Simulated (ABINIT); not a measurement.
LaTe:

```
La Te
1.0
     0.00000    3.21800    3.21800
     3.21800    0.00000    3.21800
     3.21800    3.21800    0.00000
La Te
1 1
Direct
  0.00000 0.00000 0.00000
  0.50000 0.50000 0.50000
```

Base run:

- Program: ABINIT 10.8.3 (patched build)
- Functional: LDA
- Potentials or basis: JTH PAW LDA v2.0
- Cutoff: 680 eV
- k mesh: 9 × 9 × 9
- Occupations: fermi-dirac, width 0.05 eV
- Spin: no spin polarisation

Its results: band gap on the k mesh none (metal or under the smearing width); pressure -2.6 GPa.

Problem. The run is repeated on the same cell with these changes: k mesh from 9 × 9 × 9 to 3 × 3 × 3. What comes out?

Solution. Band gap on the k mesh none (metal or under the smearing width); pressure -2.1 GPa.

Caveats: some runs use coarse meshes.

Not every run made on this cell is shown here.

Timing: of two timed runs behind this (LDA single point; inputs of 2 atoms), the shorter took 8.4 s of wall time and the longer 64 s, on one thread of Arm Neoverse V1. Launch command: `abinit run.abi > log 2>&1`. The hosts were shared, so the times are rough.
